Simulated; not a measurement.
Crystal: SrCo2As2.

```
CELL_PARAMETERS angstrom
-1.99076 1.99076 5.72436
1.99076 -1.99076 5.72436
1.99076 1.99076 -5.72436
ATOMIC_POSITIONS crystal
Sr 0.00000 0.00000 0.00000
As 0.64865 0.64865 0.00000
As 0.35135 0.35135 0.00000
Co 0.25000 0.75000 0.50000
Co 0.75000 0.25000 0.50000
```

The cell is a database's computed one.

```yaml
Program: an electronic-structure code
Task: relaxation of cell and atoms
Functional: PBEsol
Potentials_or_basis: built-in PAW
Cutoff: "420 eV (not typed: the program's choice for these potentials)"
k_mesh: 9 × 9 × 9
Occupations: fermi-dirac, width 0.05 eV
Spin: collinear spin, ferromagnetic start
Starting_moments: "[0.0, 0.0, 0.0, 2.0, 2.0] μB"
```

At the start: volume 18.15 Å³/atom.

Question: Where does the relaxation end?

Answer: It ends after 7 steps and the volume is 17.42 Å³/atom (-4.0 %); space group I4/mmm (No. 139, to 0.05 Å); moment 0.86 μB per cell.

Step by step:
```
step  energy change (eV)  largest force (eV/Å)  volume (Å³)
   1              0.0000                0.2644        90.75
   2             -0.0438                0.1360        85.89
   3             -0.0491                0.0006        87.01
   4             -0.0503                0.0230        87.08
   5             -0.0516                0.0008        87.07
   6             -0.0517                0.0009        87.11
   7             -0.0508                0.0010        87.11
```

Final structure:
```xyz
5
Lattice="-1.9483 1.9483 5.7373 1.9483 -1.9483 5.7373 1.9483 1.9483 -5.7373" Properties=species:S:1:pos:R:3 pbc="T T T"
Sr    0.0000    0.0000    0.0000
As    0.0000    0.0000    7.3893
As    0.0000    0.0000    4.0852
Co    1.9483    0.0000    2.8686
Co    0.0000    1.9483    2.8686
```

Caveat: the plane-wave basis is chosen anew once the cell has moved, so the energies of steps on either side of that aren't comparable; the PAW data sets come from PBE, with cores solved anew for the run's functional, which leaves a small shift of forces and pressure.

Cost: the PBEsol cell relaxation behind this (5 atoms in its input) took 3.8 min (wall time) on 2 threads of Arm Neoverse V2, with a peak memory of 0.72 GiB. Command: `dft run input.yaml --threads 2 --pin off --max-ram 5632MiB --backend cpu --events-out ev --progress --plain --runs-dir out`. The host was shared, and the program was a development build.
